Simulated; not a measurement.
SrSiNi under changes of volume

One of the cells (21.803 Å³/atom); the others are scaled copies at fixed shape and fractional positions:

```
Sr Ni Si
1.0
     3.98502    0.00000    0.00000
    -1.99251    3.45112    0.00000
     0.00000    0.00000    4.75598
Sr Ni Si
1 1 1
Direct
  0.00000 0.00000 0.00000
  0.66667 0.33333 0.50000
  0.33333 0.66667 0.50000
```

The cell comes from a database or a generator and needn't be the stable form of this composition.

* Program: an electronic-structure code
* Functional: PBE
* Potentials or basis: built-in PAW
* Cutoff: 420 eV (not typed: the program's choice for these potentials)
* k mesh: 8 × 8 × 6
* Occupations: fermi-dirac, width 0.05 eV
* Spin: collinear spin, ferromagnetic start
* Starting moments: [0.0, 1.0, 0.0] μB

| volume (Å³/atom) | energy over the lowest point (meV/atom) | pressure (GPa) |
| --- | --- | --- |
| 20.495 | 20.17 | 5.0 |
| 20.931 | 9.03 | 3.2 |
| 21.367 | 2.46 | 1.6 |
| 21.803 | 0.00 | 0.2 |
| 22.239 | 1.26 | -1.1 |
| 22.675 | 5.86 | -2.3 |
| 23.111 | ? | ? |

Q: What does the run at 23.111 Å³/atom give?

A: Energy over the lowest point 13.47 meV/atom; pressure -3.3 GPa.

Worked out: A Birch-Murnaghan fit of order 3 (a polynomial in V^(-2/3)) to the other rows has its minimum at 21.87 Å³/atom with B0 = V·E''(V) = 67 GPa and B' = 4.2 at fixed shape and positions, which overstates the stiffness. It gives 13.48 meV/atom at 23.111 Å³/atom, against the run's 13.47, and -dE/dV = -3.3 GPa, against -3.3.

Energies are extrapolated to zero smearing.

Caveats: the starting moments weren't kept.

Timing: 7 timed runs behind this (PBE single point; inputs of 3 atoms) took 7.8 to 11 s of wall time each (median 9.1 s), on 2 threads of Arm Neoverse V1. Launch command: `dft run input.yaml --threads 2 --pin off --max-ram 5120MiB --backend cpu --events-out ev --progress --plain --runs-dir out`. The hosts were shared, and the program was a development build.
